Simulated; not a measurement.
# Sr2CaTeO6: further runs on the relaxed cell

The task here is to estimate one member of a computed series from the others.

Computed with an electronic-structure code (DFT PBE, scalar-relativistic, plane waves, PAW, unless a step's input says otherwise).

## The structure to begin with

Symmetry: P2_1/c, No. 14, monoclinic system. Conventional cell: a = 5.840 Å, b = 5.932 Å, c = 10.131 Å, α = 90.00°, β = 124.99°, γ = 90.00°. Sr (site symmetry 1) has 8 O at 2.54 to 2.95 Å as nearest neighbours. Around Ca (site symmetry -1) lie 6 O at 2.30 to 2.33 Å. Te (site symmetry -1) is surrounded by 6 O at 1.96 Å. Around O (site symmetry 1) lie 1 Te at 1.96 Å and 1 Ca at 2.33 Å and 2 Sr at 2.56 to 2.79 Å and 4 O at 2.76 to 2.79 Å. O (site symmetry 1) has 1 Te at 1.96 Å and 1 Ca at 2.30 Å and 3 Sr at 2.57 to 2.93 Å and 4 O at 2.75 to 2.79 Å as nearest neighbours. O (site symmetry 1) is surrounded by 1 Te at 1.96 Å and 1 Ca at 2.31 Å and 2 Sr at 2.54 to 2.63 Å.

Structure file:

```
Sr Ca Te O
1.0
     5.84023    0.00000    0.00108
     0.00000    5.93233    0.00000
    -5.81060    0.00000    8.29879
Sr Ca Te O
4 2 2 12
Direct
  0.25877 0.46081 0.74943
  0.74123 0.96081 0.75057
  0.74123 0.53919 0.25057
  0.25877 0.03919 0.24943
  0.00000 0.50000 0.00000
  0.00000 0.00000 0.50000
  0.50000 0.00000 0.00000
  0.50000 0.50000 0.50000
  0.36020 0.26728 0.04704
  0.63980 0.76728 0.45296
  0.63980 0.73272 0.95296
  0.36020 0.23272 0.54704
  0.27219 0.80856 0.03963
  0.72781 0.30856 0.46037
  0.72781 0.19144 0.96037
  0.27219 0.69144 0.53963
  0.19079 0.02700 0.77207
  0.80921 0.52700 0.72793
  0.80921 0.97300 0.22793
  0.19079 0.47300 0.27207
```

This cell was relaxed beforehand with the same method: volume 14.38 Å³/atom, gap on the mesh 3.25 eV.

The first run:

File input.yaml:

```yaml
crystal:
  lattice:
    - [5.8402308334, 0.0, 0.0010834273]
    - [0.0, 5.9323321626, 0.0]
    - [-5.8106026264, 0.0, 8.2987872538]
  atoms:
    - { symbol: Sr, position: [0.2587698931, 0.4608090221, 0.7494295567] }
    - { symbol: Sr, position: [0.7412301069, 0.9608090221, 0.7505704433] }
    - { symbol: Sr, position: [0.7412301069, 0.5391909779, 0.2505704433] }
    - { symbol: Sr, position: [0.2587698931, 0.0391909779, 0.2494295567] }
    - { symbol: Ca, position: [0.0, 0.5, 0.0] }
    - { symbol: Ca, position: [0.0, 0.0, 0.5] }
    - { symbol: Te, position: [0.5, 0.0, 0.0] }
    - { symbol: Te, position: [0.5, 0.5, 0.5] }
    - { symbol: O, position: [0.3601976038, 0.2672761829, 0.0470407489] }
    - { symbol: O, position: [0.6398023962, 0.7672761829, 0.4529592511] }
    - { symbol: O, position: [0.6398023962, 0.7327238171, 0.9529592511] }
    - { symbol: O, position: [0.3601976038, 0.2327238171, 0.5470407489] }
    - { symbol: O, position: [0.2721882206, 0.8085580123, 0.039626261] }
    - { symbol: O, position: [0.7278117794, 0.3085580123, 0.460373739] }
    - { symbol: O, position: [0.7278117794, 0.1914419877, 0.960373739] }
    - { symbol: O, position: [0.2721882206, 0.6914419877, 0.539626261] }
    - { symbol: O, position: [0.1907872474, 0.0270000259, 0.7720723474] }
    - { symbol: O, position: [0.8092127526, 0.5270000259, 0.7279276526] }
    - { symbol: O, position: [0.8092127526, 0.9729999741, 0.2279276526] }
    - { symbol: O, position: [0.1907872474, 0.4729999741, 0.2720723474] }
basis:
  ecutwfc: 420
kpoints:
  mp_grid: { grid: [6, 4, 4] }
hamiltonian:
  xc: pbesol
scf:
  occupations: { method: gaussian, width: 0.02 }
output:
  forces: true
  stress: true
  eigenvalues: true
relax:
  adjacent_minimum: "off"
  f_tol: 0.005
  max_steps: 50
  cell: { stress_tol: 0.05 }
```

Run with:

```bash
dft run input.yaml --threads 8 --pin off --max-ram 22528MiB --backend cpu --events-out ev --progress --plain --runs-dir out
```

Among the steps run: Relaxing with PBEsol; The cell under PBE+D3(BJ); The cell under LDA; Relaxing with r2SCAN.

One table of the session follows, with a row left open; its other results are not shown here.

It belongs to the step «Relaxed cells side by side». 

| functional | a (Å) | b (Å) | c (Å) | volume (Å³/atom) | gap on the mesh (eV) |
| --- | --- | --- | --- | --- | --- |
| PBE | 5.840 | 5.932 | 10.131 | 14.38 | 3.25 |
| PBEsol | 5.767 | 5.853 | 9.998 | 13.82 | 3.50 |
| PBE+D3(BJ) | ? | ? | ? | ? | ? |
| LDA | 5.703 | 5.789 | 9.888 | 13.36 | 3.73 |
| r2SCAN | 5.795 | 5.857 | 10.037 | 13.95 | 4.33 |

Estimate the missing values for PBE+D3(BJ).

As computed: a (Å): 5.799; b (Å): 5.880; c (Å): 10.055; volume (Å³/atom): 14.04; gap on the mesh (eV): 3.43. In the column «a (Å)» it lies between r2SCAN (5.795) and PBE (5.840).

Wall time of the runs with 20 atoms in the input, where recorded: PBE+D3(BJ) cell relaxation, 2.1 min; PBEsol cell relaxation, 2.2 min; LDA cell relaxation, 2.4 min; PBE cell relaxation, 2.6 min; r2SCAN cell relaxation, 3.5 min. They ran on 8 threads of Arm Neoverse V1. The times give a sense of scale, and aren't a controlled comparison. The hosts were shared with other jobs. The program was a development build.
